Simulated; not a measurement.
## Fe: input and output of an SCF run

System: Fe, an experimental structure (space group Fm-3m); the cell holds 1 atom. Source: COD entry 9014287, which need not be the ambient phase.

The calculation used DFT, PBE, PAW, plane waves, scalar-relativistic.

The input:

```yaml
crystal:
  lattice:
    - [0.0, 1.772, 1.772]
    - [1.772, 0.0, 1.772]
    - [1.772, 1.772, 0.0]
  atoms:
    - { symbol: Fe, position: [0.0, 0.0, 0.0], spin: 4.0 }
magnetization:
  spin_polarized: true
hamiltonian:
  xc: pbe
  pseudopotentials: { kind: paw }
basis:
  ecutwfc: 420
kpoints:
  mp_grid: { grid: [14, 14, 14] }
scf:
  occupations: { method: fermi_dirac, width: 0.0005 }
  lower_state_search: "off"
  algorithm: density_mixing
  max_iter: 60
  mixing: {}
output:
  forces: true
  stress: true
```

The run was started with:
```sh
dft run input.yaml --threads 2 --pin off --max-ram 5120MiB --backend cpu --events-out ev --progress --plain --runs-dir out
```

What the program printed (shortened):

```
Pseudopotentials: kind: paw
Pseudopotential: Fe, paw, valence charge 16, recommended cutoff 420 eV (normal), Fe.paw
Functional definition: PBE
Crystal: 1 atoms, lattice volume = 11.128 Å³
Basis set: ecut = 420 eV, 229 PW (Γ), exchange–correlation on 36×36×36 points (8 copies of the dense FFT grid, shifted against one another)
Bands: 14, of which v1, the nominal top of the filled ones, is band 8 counted from 1 (7 counted from 0)
Symmetry: 48 space group operations
Space group: Fm-3m (ITA 225), of the structure as read, at distance tolerance 2.2e-5 Å
Magnetic group: BNS 225.116 (UNI 1618), of the structure as read, at distance tolerance 2.2e-5 Å
k-points: 104 of 2744
Non-local potential: Fe, projectors of the file, l = 0: 3, l = 1: 2, l = 2: 3, l = 3: 1
Initial density: superposition of atomic densities (chi_scale 0.1, normalization cell)
Starting moments: Σ|m| = 4 μB on 1 of 1 site
Initial wavefunctions: pseudopotential atomic-orbital guess
Functional: x = pbe(κ = 0.804, μ = 0.2195149727645171), c = pbe(β = 0.06672455060314922)
iter 1 solved again at ethr=1.61e-3 eV; its pass at ethr=3.10e-3 eV (dr2=2.58e-1 eV) is discarded
SCF iter   1: F=—  HF=-4480.018692 eV  |F-HF|=—  |Δ(HF+E_count)|=         —  Δρ=1.22e-1 (↑1.22e-1 ↓7.60e-2)  dr2=2.59e-1  dr2_m=9.52e-1  M=2.786 μB ∫|m|=2.828 μB  β_m=0.30  ethr=1.61e-3  ⟨swp⟩=1.0  Hψ=18408  notcnv=0
Mixer restart at iter 1: flushing history
preconditioner: auto → none  [insulator: Δε(μ)=0.026 eV  Ē_g=15.299 eV  σ=0.001 eV  W_gap=0.75  n_scr=0 (ndim 8)  ℏωp=31.5 eV  f_vac=0.000  D(μ)=3.28/eV (n_scr^D=64)  ε∞_Penn≈5.2]
spin-set hold released at iteration 1 (the charge has settled, or the pull on large starting moments outlasts its swing): the magnetisation degrees of freedom join the quasi-Newton model from the next iteration; the mixer history was flushed
SCF iter   2: F=—  HF=-4480.101666 eV  |F-HF|=—  |Δ(HF+E_count)|=   8.30e-2  Δρ=6.92e-2 (↑6.92e-2 ↓6.81e-2)  dr2=6.07e-3  dr2_m=4.76e-1  M=2.751 μB ∫|m|=2.804 μB  β_m=0.53  ethr=1.61e-3  ⟨swp⟩=2.4  Hψ=4678  notcnv=0
SCF iter   3: F=—  HF=-4480.342058 eV  |F-HF|=—  |Δ(HF+E_count)|=   2.40e-1  Δρ=7.43e-2 (↑7.43e-2 ↓1.88e-2)  dr2=3.49e-1  dr2_m=1.68e-1  M=2.533 μB ∫|m|=2.620 μB  β_m=0.47  ethr=3.79e-5  ⟨swp⟩=3.1  Hψ=7789  notcnv=0  defer=163
SCF iter   4: F=—  HF=-4480.287249 eV  |F-HF|=—  |Δ(HF+E_count)|=   5.48e-2  Δρ=9.04e-3 (↑2.98e-3 ↓9.04e-3)  dr2=3.86e-3  dr2_m=3.30e-3  M=2.467 μB ∫|m|=2.566 μB  β_m=0.73  ethr=3.79e-5  ⟨swp⟩=3.2  Hψ=6955  notcnv=0  defer=264
SCF iter   5: F=—  HF=-4480.288819 eV  |F-HF|=—  |Δ(HF+E_count)|=   1.57e-3  Δρ=1.08e-2 (↑1.08e-2 ↓4.08e-3)  dr2=3.58e-3  dr2_m=5.45e-3  M=2.357 μB ∫|m|=2.459 μB  β_m=0.87  ethr=2.41e-5  ⟨swp⟩=2.1  Hψ=5163  notcnv=0  defer=321
SCF iter   6: F=—  HF=-4480.289478 eV  |F-HF|=—  |Δ(HF+E_count)|=   6.59e-4  Δρ=5.30e-3 (↑5.30e-3 ↓3.36e-3)  dr2=2.43e-4  dr2_m=1.91e-3  M=2.278 μB ∫|m|=2.375 μB  β_m=0.93  ethr=2.24e-5  ⟨swp⟩=2.6  Hψ=4078  notcnv=0  defer=321
SCF iter   7: F=—  HF=-4480.290993 eV  |F-HF|=—  |Δ(HF+E_count)|=   1.52e-3  Δρ=1.37e-3 (↑1.37e-3 ↓1.24e-3)  dr2=1.86e-5  dr2_m=1.59e-4  M=2.162 μB ∫|m|=2.249 μB  β_m=0.97  ethr=1.52e-6  ⟨swp⟩=3.1  Hψ=5980  notcnv=0  defer=323
[... 43 iterations left out ...]
SCF iter  51: F=—  HF=-4480.291058 eV  |F-HF|=—  |Δ(HF+E_count)|=   1.03e-5  Δρ=2.11e-3 (↑2.11e-3 ↓1.70e-3)  dr2=1.31e-5  dr2_m=3.68e-4  M=2.157 μB ∫|m|=2.242 μB  β_m=0.36  ethr=6.37e-9  ⟨swp⟩=1.7  Hψ=3377  notcnv=0  defer=299  recentre
SCF iter  52: F=—  HF=-4480.291042 eV  |F-HF|=—  |Δ(HF+E_count)|=   1.61e-5  Δρ=1.15e-3 (↑1.15e-3 ↓9.29e-4)  dr2=3.67e-6  dr2_m=1.10e-4  M=2.167 μB ∫|m|=2.252 μB  β_m=0.73  ethr=6.37e-9  ⟨swp⟩=2.1  Hψ=3938  notcnv=0  defer=299
SCF iter  53: F=—  HF=-4480.291035 eV  |F-HF|=—  |Δ(HF+E_count)|=   6.45e-6  Δρ=1.28e-3 (↑1.28e-3 ↓1.03e-3)  dr2=5.00e-6  dr2_m=1.36e-4  M=2.168 μB ∫|m|=2.252 μB  β_m=0.03  ethr=6.37e-9  ⟨swp⟩=1.6  Hψ=3363  notcnv=0  defer=299
SCF iter  54: F=—  HF=-4480.291034 eV  |F-HF|=—  |Δ(HF+E_count)|=   6.80e-7  Δρ=1.28e-3 (↑1.28e-3 ↓1.04e-3)  dr2=4.35e-6  dr2_m=1.37e-4  M=2.168 μB ∫|m|=2.252 μB  β_m=0.44  ethr=6.37e-9  ⟨swp⟩=1.0  Hψ=2613  notcnv=0  defer=299
SCF iter  55: F=—  HF=-4480.291045 eV  |F-HF|=—  |Δ(HF+E_count)|=   1.03e-5  Δρ=1.13e-3 (↑1.13e-3 ↓9.09e-4)  dr2=3.75e-6  dr2_m=1.06e-4  M=2.167 μB ∫|m|=2.251 μB  β_m=0.72  ethr=6.37e-9  ⟨swp⟩=1.7  Hψ=3474  notcnv=0  defer=299
SCF iter  56: F=—  HF=-4480.291051 eV  |F-HF|=—  |Δ(HF+E_count)|=   6.56e-6  Δρ=1.44e-3 (↑1.44e-3 ↓1.15e-3)  dr2=6.41e-6  dr2_m=1.70e-4  M=2.163 μB ∫|m|=2.248 μB  β_m=0.17  ethr=6.37e-9  ⟨swp⟩=1.7  Hψ=3322  notcnv=0  defer=299
SCF iter  57: F=—  HF=-4480.291047 eV  |F-HF|=—  |Δ(HF+E_count)|=   4.14e-6  Δρ=1.17e-3 (↑1.17e-3 ↓9.46e-4)  dr2=3.82e-6  dr2_m=1.14e-4  M=2.166 μB ∫|m|=2.251 μB  β_m=0.46  ethr=6.37e-9  ⟨swp⟩=1.4  Hψ=2760  notcnv=0  defer=299
SCF iter  58: F=—  HF=-4480.291043 eV  |F-HF|=—  |Δ(HF+E_count)|=   3.75e-6  Δρ=1.13e-3 (↑1.13e-3 ↓9.13e-4)  dr2=3.74e-6  dr2_m=1.06e-4  M=2.167 μB ∫|m|=2.252 μB  β_m=0.72  ethr=6.37e-9  ⟨swp⟩=1.0  Hψ=6842  notcnv=0
SCF iter  59: F=—  HF=-4480.291040 eV  |F-HF|=—  |Δ(HF+E_count)|=   3.43e-6  Δρ=1.18e-3 (↑1.18e-3 ↓9.54e-4)  dr2=3.89e-6  dr2_m=1.16e-4  M=2.168 μB ∫|m|=2.252 μB  β_m=0.13  ethr=6.37e-9  ⟨swp⟩=1.0  Hψ=6710  notcnv=0
SCF iter  60: F=—  HF=-4480.291046 eV  |F-HF|=—  |Δ(HF+E_count)|=   5.57e-6  Δρ=1.14e-3 (↑1.14e-3 ↓9.16e-4)  dr2=3.77e-6  dr2_m=1.07e-4  M=2.167 μB ∫|m|=2.251 μB  β_m=0.12  ethr=6.37e-9  ⟨swp⟩=1.0  Hψ=6874  notcnv=0
Error: did not converge after 60 iterations: magnetization_residual = 1.07e-4 (threshold 1.00e-7), under the density mixer `msr1`, which `scf.mixing.algorithm: auto` chose by the deck's other keys (type `scf.mixing.algorithm: msr1` to keep it) [...]
```

With one magnetic atom in the cell its copies can only be parallel; orders in a larger cell may lie lower. Only one magnetic start was run, with no search, so the state need not be the lowest.

The run took 5.8 s on 2 threads of Arm Neoverse V1 (shared host), peak memory 0.23 GiB.
